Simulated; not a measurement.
Crystal: PtS.

```
Pt S
1.0
     3.49446    0.00000    0.00000
     0.00000    3.49446    0.00000
     0.00000    0.00000    6.11629
Pt S
2 2
Direct
  0.00000 0.50000 0.00000
  0.50000 0.00000 0.50000
  0.00000 0.00000 0.25000
  0.00000 0.00000 0.75000
```

The cell comes from a database or a generator and needn't be the stable form of this composition.

Base run:

* Program: an electronic-structure code
* Functional: PBEsol
* Potentials or basis: all-electron LAPW, scalar-relativistic
* Cutoff: 281 eV
* Density cutoff: 1124 eV
* Basis error allowed: 0.002 eV/atom
* k mesh: 8 × 8 × 5
* Occupations: fermi-dirac, width 0.05 eV
* Spin: no spin polarisation
* Hubbard terms: Pt d U = 4 eV

Its results: band gap on the k mesh 1.24 eV, indirect (least direct gap 1.35 eV); pressure -1.4 GPa.

Question: The run is repeated on the same cell with these changes: hubbard terms from Pt d U = 4 eV to Pt d U = 2 eV. What comes out?

Answer: Band gap on the k mesh 0.89 eV, direct; pressure -2.3 GPa.

Caveats: U is the effective U less J, on atomic orbitals that reach past the spheres; spin-orbit coupling is left out, which moves the levels of the heavy elements; an odd mesh through Γ misses points on the zone boundary, where band edges often lie.

Not every run made on this cell is shown here.

Timing: of two timed runs behind this (inputs of 4 atoms), the shorter needed 68 s of wall time and the longer 73 s, on 2 threads of Intel Xeon at 2.5 GHz (Skylake/Cascade Lake). Launch command: `dft run input.yaml --threads 2 --pin off --max-ram 8192MiB --backend cpu --events-out ev --progress --plain --runs-dir out`. The hosts were shared, so the times are rough. The program was a development build.
